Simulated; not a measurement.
Ga2AsP: the effect of functional

Crystal: Ga2AsP.

```xyz
4
Lattice="2.0037 1.1568 6.5431 -2.0037 1.1568 6.5431 0.0000 -2.3136 6.5431" Properties=species:S:1:pos:R:3 pbc="T T T"
As    0.0000    0.0000   17.1770
Ga    0.0000    0.0000    9.7658
Ga    0.0000    0.0000    0.0480
P     0.0000    0.0000    7.3606
```

The cell comes from a database or a generator and needn't be the stable form of this composition.

The cell isn't the ideal one: volume scaled by 1.06.

Alike in all runs:

```yaml
Program: an electronic-structure code
Task: single point
Potentials_or_basis: built-in PAW
k_mesh: 8 × 8 × 8
Occupations: fermi-dirac, width 0.05 eV
Spin: no spin polarisation
```

```tsv
functional	cutoff	gap on the mesh (eV)	pressure (GPa)	largest force (eV/Å)
LDA	420 eV (not typed: the program's choice for these potentials)	0.37	-6.1	0.03
PBEsol	420 eV (not typed: the program's choice for these potentials)	0.51	-4.2	0.02
r2SCAN	500 eV (not typed: the program's choice for these potentials)	?	?	?
```

Question: What does the run with functional r2SCAN give?

Answer: gap on the mesh 1.04 eV; pressure -4.1 GPa; largest force 0.03 eV/Å.

Caveats: the PAW data sets come from PBE, with cores solved anew for the run's functional, which leaves a small shift of forces and pressure.

A k mesh can miss the band edges.

Wall times with 4 atoms in the input: LDA single point, 7.8 s; PBEsol single point, 12 s; r2SCAN single point, 21 s. They ran on one thread of Intel Xeon at 2.3 GHz. Launch command: `dft run input.yaml --threads 1 --pin off --max-ram 3584MiB --backend cpu --events-out ev --progress --plain --runs-dir out`. Each time covers all that its run computed. The hosts were shared with other jobs. The program was a development build.
